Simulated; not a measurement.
# Two inputs for Rb₃B₁₂H₁₂I

This input was run with an electronic-structure code:

```yaml
crystal:
  lattice:
    - [5.2367047945, 3.0234129228, 3.9389731531]
    - [-5.2367047945, 3.0234129228, 3.9389731531]
    - [0.0, -6.0468258455, 3.9389731531]
  atoms:
    - { symbol: Rb, position: [0.5, 0.0, 0.5] }
    - { symbol: Rb, position: [0.5, 0.5, 0.0] }
    - { symbol: Rb, position: [0.0, 0.5, 0.5] }
    - { symbol: B, position: [0.843559, 0.118639, 0.118639] }
    - { symbol: B, position: [0.156441, 0.881361, 0.881361] }
    - { symbol: B, position: [0.881361, 0.881361, 0.156441] }
    - { symbol: B, position: [0.881361, 0.156441, 0.881361] }
    - { symbol: B, position: [0.057386, 0.227266, 0.057386] }
    - { symbol: B, position: [0.057386, 0.057386, 0.227266] }
    - { symbol: B, position: [0.227266, 0.057386, 0.057386] }
    - { symbol: B, position: [0.772734, 0.942614, 0.942614] }
    - { symbol: B, position: [0.942614, 0.772734, 0.942614] }
    - { symbol: B, position: [0.942614, 0.942614, 0.772734] }
    - { symbol: B, position: [0.118639, 0.843559, 0.118639] }
    - { symbol: B, position: [0.118639, 0.118639, 0.843559] }
    - { symbol: H, position: [0.796203, 0.267268, 0.796203] }
    - { symbol: H, position: [0.796203, 0.796203, 0.267268] }
    - { symbol: H, position: [0.267268, 0.796203, 0.796203] }
    - { symbol: H, position: [0.732732, 0.203797, 0.203797] }
    - { symbol: H, position: [0.902323, 0.611231, 0.902323] }
    - { symbol: H, position: [0.902323, 0.902323, 0.611231] }
    - { symbol: H, position: [0.611231, 0.902323, 0.902323] }
    - { symbol: H, position: [0.388769, 0.097677, 0.097677] }
    - { symbol: H, position: [0.097677, 0.388769, 0.097677] }
    - { symbol: H, position: [0.097677, 0.097677, 0.388769] }
    - { symbol: H, position: [0.203797, 0.732732, 0.203797] }
    - { symbol: H, position: [0.203797, 0.203797, 0.732732] }
    - { symbol: I, position: [0.5, 0.5, 0.5] }
kpoints:
  mp_grid: { grid: [5, 5, 5] }
scf:
  occupations: { method: fermi_dirac, width: 0.05 }
hamiltonian:
  xc: pbe
  pseudopotentials: { kind: paw }
output:
  forces: true
  stress: true
  populations: true
  efg:
    quadrupole_moments_barn: { Rb: 0.1335, B: 0.04059, H: 0.00285783, I: -0.68822 }
    contact_densities: true
basis:
  ecutwfc: "29.4 Ry"
```

It converged. Of its output the block on the nuclei alone is shown, without the SCF iterations, energies, forces and stress (one atom of each set):

```
--- PAW observables at the nuclei: V_zz in 10²¹ V/m², potentials from the cell's mean, atoms counted from 1 ---
  atom   1  Rb V_zz =    -2.830701   η = 0.1972   by run symmetry: allowed   C_q = -9.1375 MHz
            electrostatic potential = -5301.983989 V   contact ρ = 361968.860600 e/Å³
  atom   4  B  V_zz =    -0.656968   η = 0.0054   by run symmetry: allowed   C_q = -0.6448 MHz
            electrostatic potential = -320.904115 V   contact ρ = 486.011228 e/Å³
  atom   8  B  V_zz =    -0.747584   η = 0.0257   by run symmetry: allowed   C_q = -0.7337 MHz
            electrostatic potential = -320.992363 V   contact ρ = 486.034895 e/Å³
  atom  16  H  V_zz =    +1.901342   η = 0.0225   by run symmetry: allowed   C_q = +0.1314 MHz
            electrostatic potential = -39.642829 V   contact ρ = 3.168521 e/Å³
  atom  20  H  V_zz =    +1.940696   η = 0.0392   by run symmetry: allowed   C_q = +0.1341 MHz
            electrostatic potential = -39.778205 V   contact ρ = 3.176989 e/Å³
  atom  28  I  V_zz =    -2.796667   η = 0.0000   by run symmetry: allowed   C_q = +46.5396 MHz
            electrostatic potential = -8883.997496 V   contact ρ = 1603912.720597 e/Å³
```

(1) Can these gradients be trusted, and how do they compare with a run on standard settings?

## Answers

(1) They agree with the standard run. Against the standard input the change is `basis.ecutwfc`: not typed → 29.4 Ry. A site carries the number of its first atom; V_zz in 10²¹ V/m².

```csv
site,V_zz standard,η standard,V_zz here,η here
Rb,-2.83,0.20,-2.83,0.20
B4,-0.65,0.01,-0.66,0.01
B8,-0.75,0.03,-0.75,0.03
H16,1.90,0.02,1.90,0.02
H20,1.93,0.04,1.94,0.04
I,-2.80,0.00,-2.80,0.00
```

No V_zz moves by more than 0.01. SCF iterations: 7 and 7. New warnings: cutoff below recommended. In the changed run the cutoff of 400 eV lies below the one recommended for these PAW files, yet the gradients stay close to the reference.

On the reference run: Without spin–orbit coupling the gradients at and beside I can be off by some per cent, at some sites by more.

Run times: two timed runs behind this (inputs of 28 atoms) took 26 s of wall time each, on one thread of Intel Xeon 6975P-C (Granite Rapids). Launch command: `dft run input.yaml --threads 1 --pin off --max-ram 2560MiB --backend cpu --events-out ev --progress --plain --runs-dir out`. The hosts were shared, and the program was a development build.
